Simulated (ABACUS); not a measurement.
# SiC (Moissanite 3C) (F-43m) in ABACUS: further runs, part 2 of 2

ABACUS 3.10.1. The steps go on from the part before.

### 5 Relaxation of cell and atoms, AM05

INPUT reads:

```
INPUT_PARAMETERS
suffix              SiC
calculation         cell-relax
basis_type          pw
pseudo_dir          ./
latname             fcc
symmetry            1
dft_functional      GGA_X_AM05+GGA_C_AM05
ecutwfc             82
pseudo_rcut         10
nspin               1
nbands              8
ks_solver           dav
smearing_method     fd
smearing_sigma      0.00367493
scf_thr             1e-08
scf_nmax            100
mixing_type         broyden
mixing_beta         0.7
cal_force           1
cal_stress          1
relax_nmax          60
force_thr_ev        0.01
relax_method        cg
out_stru            1
stress_thr          1
kpar                4
```

STRU reads:

```
ATOMIC_SPECIES
Si 28.0850 Si.upf
C 12.0110 C.upf

LATTICE_CONSTANT
8.2354264511

ATOMIC_POSITIONS
Direct

Si
0.0
1
0.0000000000 0.0000000000 0.0000000000 1 1 1

C
0.0
1
0.2500000000 0.2500000000 0.2500000000 1 1 1
```

KPT reads:

```
K_POINTS
0
Gamma
8 8 8 0 0 0
```

Potentials or basis: PseudoDojo NC SR 0.4.1 PBEsol standard, plane waves.

Launch:

```bash
$ OMP_NUM_THREADS=1 mpirun -np 4 abacus > log
```

running log:

```text
ABACUS v3.10.1

               Atomic-orbital Based Ab-initio Computation at UStc

 ------------------------------------------------------------------------------------

 READING GENERAL INFORMATION
                           global_out_dir = OUT.SiC/
                           global_in_card = INPUT
                               pseudo_dir = ./
                              orbital_dir =
                                    DSIZE = 4
                                    GSIZE = 1

 READING UNITCELL INFORMATION
                                    ntype = 2
                  lattice constant (Bohr) = 8.23543
              lattice constant (Angstrom) = 4.358

 READING ATOM TYPE 1
                               atom label = Si
                      L=0, number of zeta = 1
                      L=1, number of zeta = 1
                      L=2, number of zeta = 1
             number of atom for this type = 1

 READING ATOM TYPE 2
                               atom label = C
                      L=0, number of zeta = 1
                      L=1, number of zeta = 1
                      L=2, number of zeta = 1
             number of atom for this type = 1
[... 426 lines left out ...]
 E_descf        0.0000000000         0.0000000000
[... 30 lines left out ...]
 Largest gradient in stress is 8.404237 kbar.
 Threshold is 1.000000 kbar.

 Relaxation is not converged yet!
DIRECT COORDINATES
    atom                   x                   y                   z     mag                  vx                  vy                  vz
taud_Si1            0.0000000000        0.0000000000        0.0000000000  0.0000        0.0000000000        0.0000000000        0.0000000000
taud_C1            0.2500000000        0.2500000000        0.2500000000  0.0000        0.0000000000        0.0000000000        0.0000000000

                          Volume (Bohr^3) = 139.175776
                             Volume (A^3) = 20.623697
[... 10 lines left out ...]
 -------------------------------------------
 STEP OF RELAXATION : 3
 -------------------------------------------

[... set-up of the moved cell ...]

 PW ALGORITHM --------------- ION=   3  ELEC=   1--------------------------------
 Notice: Threshold on eigenvalues was too large.
 hsover_error=0.080000 > DRHO=0.000025
 Origin diag ethr = 0.010000
 New diag ethr = 0.000000

 Density error is 0.000024955501
                          Error Threshold = 0.000000314843
----------------------------------------------------------
     Energy           Rydberg                 eV
----------------------------------------------------------
 E_KohnSham     -20.4748684056       -278.5748761162
 E_Harris       -20.4849005859       -278.7113709318
 E_Fermi        0.7447067992         10.1322558084
----------------------------------------------------------

[... 2 further cycles ...]
 PW ALGORITHM --------------- ION=   3  ELEC=   4--------------------------------

 Density error is 0.000000003349
                          Error Threshold = 0.000000001022
----------------------------------------------------------
     Energy           Rydberg                 eV
----------------------------------------------------------
 E_KohnSham     -20.4748760871       -278.5749806288
 E_KS(sigma->0) -20.4748760839       -278.5749805845
 E_Harris       -20.4749562688       -278.5760715560
 E_band         2.0993494271         28.5631143018
 E_one_elec     5.6685793047         77.1249781083
 E_Hartree      2.2831789934         31.0642438647
 E_xc           -7.4723520295        -101.6665650627
 E_Ewald        -20.9542823492       -285.0976374504
 E_entropy(-TS) -0.0000000065        -0.0000000886
 E_descf        0.0000000000         0.0000000000
[... 90 lines left out ...]
 Largest gradient in stress is 0.053951 kbar.
 Threshold is 1.000000 kbar.

 Relaxation is converged!

 --------------------------------------------
 !FINAL_ETOT_IS -278.5749806287871593 eV
 --------------------------------------------
```

Results:

```
Free energy                            : -278.5750 eV
Relaxed volume                         : 10.31 Å³/atom
Relaxed cell                           : a = 3.078 Å, b = 3.078 Å, c = 3.078 Å, α = 60.00°, β = 60.00°, γ = 60.00°
Space group after relaxing (to 0.05 Å) : F-43m (No. 216)
Energy gained by relaxing              : 0.1 meV/atom
Ionic steps                            : 3
Pressure after relaxing                : 0.0 GPa
Band gap on the k mesh                 : 1.22 eV, indirect (least direct gap 4.45 eV)
```

Step by step:
```csv
step,energy change (eV),largest force (eV/Å),pressure (GPa),volume (Å³)
1,0.0000,0.0000,-0.73,20.69
2,0.0000,0.0000,0.84,20.55
3,-0.0002,0.0000,-0.01,20.62
```

Final structure:
```
Si C
1.0
    -2.17660    0.00000    2.17660
     0.00000    2.17660    2.17660
    -2.17660    2.17660    0.00000
Si C
1 1
Direct
  0.00000 0.00000 0.00000
  0.25000 0.25000 0.25000
```

Levels at points of the mesh, in eV from the valence-band top:
| k point | band 1 | band 2 | band 3 | band 4 | band 5 |
| --- | --- | --- | --- | --- | --- |
| (0.00, 0.00, 0.00) | -15.47 | 0.00 | 0.00 | 0.00 | 6.21 |
| (0.50, 0.50, 0.50) | -11.86 | -8.64 | -1.07 | -1.07 | 5.39 |
| (0.50, 0.50, 0.00) | -10.39 | -7.87 | -3.23 | -3.23 | 1.22 |

Caveat: the potentials were made for another functional, which shifts forces and pressure.

### 6 The runs side by side

| task | level | potentials or basis | cell | max steps of the relaxation | force threshold | optimiser | stress threshold | gap on the mesh (eV) | pressure (GPa) | relaxed volume (Å³/atom) |
| --- | --- | --- | --- | --- | --- | --- | --- | --- | --- | --- |
| single point | LDA-PW92 | PseudoDojo NC SR 0.4.1 LDA stringent, plane waves | as given | - | - | - | - | 1.33 | -5.0 | - |
| relaxation of cell and atoms | LDA-PW92 | PseudoDojo NC SR 0.4.1 LDA stringent, plane waves | relaxed | 60 | 0.005 eV/Å | cg | 0.2 kbar | 1.31 | 0.0 | 10.11 |
| single point | AM05 | PseudoDojo NC SR 0.4.1 PBEsol standard, plane waves | as given | - | - | - | - | 1.22 | -0.7 | - |
| relaxation of cell and atoms | AM05 | PseudoDojo NC SR 0.4.1 PBEsol standard, plane waves | relaxed | 60 | 0.01 eV/Å | cg | 1 kbar | 1.22 | 0.0 | 10.31 |

Alike in all rows: no spin polarisation; k mesh 8 × 8 × 8; cutoff (eV) 1116; smearing fermi-dirac 0.05 eV.

Caveats: the potentials were made for another functional, which shifts forces and pressure (some runs).

Absolute energies hang on the potentials; compare differences alone.

### 7 How close it comes

Step 2. Measured gap of SiC: 2.4 eV (indirect; quoted in “Insight into the structural, elastic and electronic properties of a new orthorhombic 6O-SiC polytype”, 2020, pmc:7200658). This calculation gives 1.33 eV (-1.07 eV). The value is that of LDA-PW92 on a finite k mesh, which can miss the band edges, without temperature or zero-point motion. Semilocal functionals fall short of measured gaps as a rule.

Step 4. A measured gap of SiC is 2.4 eV (indirect; quoted in “Insight into the structural, elastic and electronic properties of a new orthorhombic 6O-SiC polytype”, 2020, pmc:7200658); the calculated 1.22 eV misses it by -1.18 eV. The value is that of AM05 on a finite k mesh, which can miss the band edges, without temperature or zero-point motion. Semilocal functionals fall short of measured gaps as a rule.
